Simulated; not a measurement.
The system is CaF2.

```
Ca F
1.0
     3.74957    0.00000    0.00000
     0.00000    3.74957    0.00000
     0.00000    0.00000    3.02289
Ca F
1 2
Direct
  0.00000 0.00000 0.50000
  0.50000 0.00000 0.00000
  0.00000 0.50000 0.00000
```

The cell comes from a database or a generator and needn't be the stable form of this composition.

Base run:

| Quantity | Value |
| --- | --- |
| Program | unnamed code |
| Functional | r2SCAN |
| Potentials or basis | all-electron LAPW, scalar-relativistic |
| Cutoff | 232 eV (chosen from the basis error) |
| Basis error allowed | 0.002 eV/atom |
| k mesh | 7 × 7 × 9 |
| Occupations | fermi-dirac, width 0.05 eV |
| Spin | no spin polarisation |

Its results: band gap on the k mesh 5.87 eV, indirect (least direct gap 6.40 eV); pressure -3.4 GPa.

Task: The run is repeated on the same cell with these changes: functional from r2SCAN to LDA. What comes out?

Result: Band gap on the k mesh 4.96 eV, indirect (least direct gap 5.51 eV); pressure -8.1 GPa.

r2SCAN gives the wider gap, since meta-GGAs in the generalised Kohn-Sham scheme recover part of the derivative discontinuity.

A k mesh can miss the band edges.

Wall-clock times with 3 atoms in the input: LDA band structure, 6.3 s; r2SCAN band structure, 8.3 s. They ran on 2 threads of Arm Neoverse V2. Each time covers all that its run computed. The hosts were shared with other jobs. The program was a development build.
